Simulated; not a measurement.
## KNbO3: Se on an O site

Method: DFT PBEsol, scalar-relativistic, plane waves, PAW. Run with 420 eV cutoff, 2×2×2 k-mesh, shifted by half a step, Gaussian smearing of 0.01 eV, no spin polarisation.

Host crystal, relaxed:

```xyz
5
Lattice="3.9865 0.0000 0.0000 0.0000 3.9865 0.0000 0.0000 0.0000 3.9865" Properties=species:S:1:pos:R:3 pbc="T T T"
K     0.0000    0.0000    0.0000
Nb    1.9932    1.9932    1.9932
O     0.0000    1.9932    1.9932
O     1.9932    0.0000    1.9932
O     1.9932    1.9932    0.0000
```

Supercell of 40 atoms, rows in host cell vectors: 0 -2 0; 2 0 0; 0 0 2. Atoms relax at the host's cell, keeping the symmetry that the supercell leaves at the site. The cell is small, so energies carry finite-size errors of tenths of an eV. The host's Kohn–Sham gap is 1.53 eV. Atoms are taken from and returned to the elements' standard states.

Defect: Se on an O site set at (0.000, 0.500, 0.500) of the host cell. Before relaxation its nearest neighbours are 2 Nb at 1.99 Å.

| charge | E_f at the valence band top (eV) | moment (μB) | largest move (Å) | atoms near the site |
| --- | --- | --- | --- | --- |
| 0 | 7.63 | 0.00 | 0.21 | 2 Nb at 2.20 Å |

Timing: 6 of the runs behind this took 1 to 37 s of wall time each (median 4.4 s), on 1 to 4 threads of Arm Neoverse N1 (where recorded). For example: PBEsol single point, 3.9 s on 4 threads; PBEsol relaxation, 37 s on 4 threads. The times give a sense of scale, and aren't a controlled comparison. Some machines were shared, and the program was a development build.
